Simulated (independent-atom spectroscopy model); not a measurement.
**Sr₂TiO₄: X-ray fluorescence**

Material: Sr₂TiO₄, density 5.017 g/cm³ (from a cell in the Crystallography Open Database). Calculated with the Sherman equation for a thick sample under monochromatic light: primary fluorescence only, ideal detector. Only a fixed set of main lines is modelled (Kα, Kβ; from Sc Lℓ, Lη, Lα, Lβ1-4,6,15, Lγ1-3; from Gd Mα and Mβ, which are rough), and Siegbahn partners within 80 eV are merged at their weighted mean. Lines under 1 keV or 0.3 % are left out.

Conditions: 20.216 keV photons, incidence 30°, take-off 60° from the surface.

| energy (keV) | assignment | relative intensity | depth (μm) |
| --- | --- | --- | --- |
| 1.806 | Sr Lα1,2 | 0.32 | 1.7 |
| 4.509 | Ti Kα1,2 | 0.51 | 4.0 |
| 14.142 | Sr Kα1,2 | 100.0 | 19 |
| 15.832 | Sr Kβ1,3 | 16.9 | 20 |
| 16.085 | Sr Kβ2 | 2.2 | 20 |

The depth is the 1/e sampling depth of each line in this geometry.

No peak is listed for O: its lines are not excited, lie outside the range or fall under the cut.
